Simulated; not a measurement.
# How much do the gradients of NaYF4 depend on the method?

Cell: a computed structure from the Materials Project (it need not be an observed phase).

Space group P-6 (No. 174); a = 5.9646, c = 6.9758 Å, γ = 120.00°.

```csv
site,Wyckoff,site symmetry,x,y,z
Na1,2g,3..,0.0000,0.0000,0.7850
Na3,1c,-6..,0.3333,0.6667,0.0000
Y4,2i,3..,0.6667,0.3333,0.2461
Y6,1d,-6..,0.3333,0.6667,0.5000
F7,3k,m..,0.9112,0.3017,0.5000
F8,3j,m..,0.8942,0.2754,0.0000
F11,6l,1,0.0753,0.6766,0.2627
```

One atom of each set is listed.

First run. The numbers come from a DFT calculation (PBE, plane waves and PAW, scalar-relativistic, 420 eV cutoff, Γ-centred 4×4×3 k-points, Fermi–Dirac smearing 0.02 eV).

| site | V_zz (10²¹ V/m²) | η |
| --- | --- | --- |
| Na1 | 1.64 | 0.00 |
| Na3 | -0.35 | 0.00 |
| Y4 | -0.19 | 0.00 |
| Y6 | -4.86 | 0.00 |
| F7 | -3.13 | 0.38 |
| F8 | -4.36 | 0.02 |
| F11 | 3.18 | 0.54 |

Second run. The same atoms and settings, except that spin–orbit coupling is included (fully relativistic PAW files).

(1) What does the second run give?

Answers

(1) 

```csv
site,V_zz,η,change of V_zz
Na1,1.64,0.00,0.00
Na3,-0.35,0.00,0.00
Y4,-0.19,0.00,0.00
Y6,-4.87,0.00,-0.01
F7,-3.13,0.38,0.00
F8,-4.36,0.02,0.00
F11,3.18,0.54,0.00
```

No V_zz moves by more than 0.01.

Run times: of two timed runs behind this (inputs of 18 atoms), the shorter took 22 s of wall time and the longer 2.6 min, on one thread of Intel Xeon Platinum 8488C (Sapphire Rapids). Launch command: `dft run input.yaml --threads 1 --pin off --max-ram 2560MiB --backend cpu --events-out ev --progress --plain --runs-dir out`. The hosts were shared, and the program was a development build.
